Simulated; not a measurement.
Level of theory: DFT PBE, scalar-relativistic, plane waves, PAW. Settings: cutoff 420 eV, Γ-centred meshes no coarser than 0.19 Å⁻¹ for metals and 0.3 Å⁻¹ for insulators (2π included), Gaussian smearing.

Temperature and zero-point effects are left out. Only the structures computed here compete, so a lower one can exist. The k mesh leaves about 4 meV/atom of noise in metals. No run is spin-polarised.

7 distinct structures were compared, and only named types are asked about.

Task: Which is lower for SnO₂, the fluorite or the anatase structure, and by how much?

Result: The anatase structure, by 196 meV/atom. It takes 14.2 Å³/atom against 11.3.

Task: Which is lower for SnO₂, the pyrite or the fluorite structure, and by how much?

Result: The pyrite structure, by 150 meV/atom. It takes 11.5 Å³/atom against 11.3.

Task: Which is lower for SnO₂, the fluorite or the cubic Laves (C15) structure, and by how much?

Result: The fluorite structure, by 2055 meV/atom. It takes 11.3 Å³/atom against 12.9.

Timing: 16 of the runs behind this (inputs of 2 to 12 atoms) took 6.5 s to 2.9 min of wall time each (median 38 s), on 1 to 4 threads of various Arm Neoverse and Intel Xeon processors (where recorded). Some hosts were shared with other jobs. The program was a development build.
